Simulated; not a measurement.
# Trial structures of Sr2ZrO4

Sr2ZrO4 was placed in 8 structures, taken from a database of computed structures, borrowed from other compounds or built from prototypes, and relaxed with PBEsol and then r2SCAN+rVV10, symmetry kept. Energies are static, from a final single point; gaps are the least over its mesh and special points. Computed values for non-magnetic cells; some structures come from databases, others from prototypes and may be hypothetical.

| start | ends in | volume (Å³/atom) | energy, r2SCAN+rVV10 (meV/atom) | gap, r2SCAN+rVV10 (eV) | shaken (PBEsol) |
| --- | --- | --- | --- | --- | --- |
| Cu2HgI4 type (No. 121) | I-42m | 22.12 | 303 | 3.84 | returns (7 atoms) |
| Cu2HgI4 type (No. 111) | P-42m | 20.68 | 318 | 3.51 | falls 141 meV |
| Cu2WS4 type (No. 111) | P-42m | 19.00 | 497 | 3.67 | falls 384 meV |
| Al2ZnSe4 type (No. 6) | Pmm2 | 17.34 | 267 | 3.18 | returns (7 atoms) |
| K2PdF4 type (No. 12) | C2/m | 15.78 | 338 | 2.38 | falls 204 meV |
| K2PdCl4 type (No. 123) | P4/mmm | 17.57 | 727 | metal | falls 540 meV |
| Al2ZnS4 type (No. 82) | I-4 | 22.67 | 358 | 3.47 | returns (7 atoms) |
| database cell I4/mmm (7 atoms) | I4/mmm | 15.33 | 0 | 3.78 | distorts, same energy |

Energies count from the lowest cell; the last column tells what a randomly displaced small cell does when relaxed without symmetry, which tests only the distortions that fit it.

Of the symmetric cells the lowest is the one started from database cell I4/mmm (7 atoms), which ends in I4/mmm (No. 139), 267 meV an atom below the next (Al2ZnSe4 type (No. 6)). Other structures, not tried here, could lie lower.

The cells shaken are PBEsol's, whose volumes can differ from those tabled by ten per cent. The falls are PBEsol's, in meV an atom on the shaken cell's own mesh; a cell that falls isn't a minimum, and its place in the table may change once it distorts.

The cells in order of energy (the first three):
- database cell I4/mmm (7 atoms): I4/mmm, 15.33 Å³ an atom. Around Sr lie 9 O at 2.38–2.91 Å; around Zr lie 6 O at 2.05–2.11 Å; around O lie 1 Zr at 2.11 Å and 5 Sr at 2.38–2.91 Å; around O lie 2 Zr at 2.05 Å and 4 Sr at 2.78 Å.
- Al2ZnSe4 type (No. 6): Pmm2, 17.34 Å³ an atom. Sr is surrounded by 6 O at 2.52–2.56 Å; Sr is surrounded by 6 O at 2.44–2.53 Å; Zr is surrounded by 6 O at 2.06–2.19 Å; O is surrounded by 1 Zr at 2.06 Å and 4 Sr at 2.52–2.53 Å; O is surrounded by 2 Zr at 2.19 Å and 2 Sr at 2.44–2.56 Å.
- Cu2HgI4 type (No. 121): I-42m, 22.12 Å³ an atom. Sr is surrounded by 4 O at 2.42 Å; Zr is surrounded by 4 O at 1.96 Å; O is surrounded by 1 Zr at 1.96 Å and 2 Sr at 2.42 Å.

The lowest symmetric cell:
```
Sr Zr O
1.0
    -2.05328    2.05328    6.36231
     2.05328   -2.05328    6.36231
     2.05328    2.05328   -6.36231
Sr Zr O
2 1 4
Direct
  0.35292 0.35292 0.00000
  0.64708 0.64708 0.00000
  0.00000 0.00000 0.00000
  0.16553 0.16553 0.00000
  0.83447 0.83447 0.00000
  0.50000 0.00000 0.50000
  0.00000 0.50000 0.50000
```

Spin-orbit coupling is left out.

Wall-clock times with 7 atoms in the input: r2SCAN+rVV10 single point (8 runs), 12 to 42 s each; r2SCAN+rVV10 relaxation (8 runs), 37 to 83 s each; PBEsol relaxation (16 runs), 19 s to 2.9 min each. They ran on 4 threads of various Arm Neoverse and Intel Xeon processors. Launch command: `dft run input.yaml --threads 4 --pin off --max-ram 4608MiB --backend cpu --events-out ev --progress --plain --runs-dir out`. The times give a sense of scale, and aren't a controlled comparison. The hosts were shared, and the program was a development build.
